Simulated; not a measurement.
**CrB2**

Level of theory: DFT, r²SCAN, scalar-relativistic, collinear spin; plane waves to 500 eV with PAW datasets, 14×7×12 k-mesh, Gaussian smearing of 0.05 eV. The datasets are the program's generated set soft_2.

```
CELL_PARAMETERS angstrom
2.98055 0.00000 0.00000
-2.98055 5.10928 0.00000
0.00000 0.00000 3.08119
ATOMIC_POSITIONS crystal
Cr 0.00000 0.00000 0.00000
B 0.33378 0.33378 0.50000
B 0.66622 0.16622 0.50000
Cr 0.00000 0.50000 0.00000
B 0.33378 0.83378 0.50000
B 0.66622 0.66622 0.50000
```

The chain of runs began from a cell as deposited in COD, expanded in volume.

Magnetic state: antiferromagnetic, site spin moments Cr 1.91, -1.91 μB.

The cell above was scaled in volume, and shape and atoms were relaxed at each volume within its symmetry. Energies are counted from the cell above.

Cell and atoms are those of this level's equilibrium.

```tsv
V (Å³/atom)	ΔE (meV/atom)	P (GPa)	largest moment (μB)
7.51	9.2	9.8	1.74
7.66	2.2	4.6	1.83
7.82	0.0	0.0	1.91
7.98	2.1	-4.2	1.99
8.13	?	?	?
8.37	23.2	-12.8	2.18
```

(1) Fill in the withheld row.

(2) What do the points give for the equilibrium volume, the bulk modulus and its pressure derivative (third-order Birch–Murnaghan)?

Answers:

(1) ΔE (meV/atom): 8.0, P (GPa): -7.9, largest moment (μB): 2.07.

(2) V0 = 7.82 Å³/atom, B0 = 220 GPa, B0′ = 4.6.

B0·V0 = 220.2 GPa × 7.82 Å³ = 10.75 eV/atom sets the scale: near the minimum ΔE ≈ ½ B0 V0 x², with x = V/V0 − 1, and a pressure of 2.2 GPa squeezes the volume by about 1 %. At the ends of the curve: x = −4.0 % predicts 8.6 meV/atom and the run gives 9.2; x = +7.0 % predicts 26.4 meV/atom and the run gives 23.2. The curve is steeper than the parabola on the compressed side and flatter on the expanded side: the bulk modulus rises with pressure.

The site moments grow with the volume, as the open shell mixes less with its neighbours.

The moments change along the equation of state, so B0 holds a magnetic softening and is less sure. The run wasn't fully tested for a lower electronic state. Site moments are of spin, integrated over atomic spheres. The run is a metal.

Timing: 6 of the runs behind this (inputs of 6 atoms) took 2 to 3.2 min of wall time each (median 2.5 min), on 4 threads of Arm Neoverse V1. Launch command: `dft run input.yaml --threads 4 --pin off --max-ram 7168MiB --backend cpu --events-out ev --progress --plain --runs-dir out`. The hosts were shared, so the times are rough. The program was a development build.
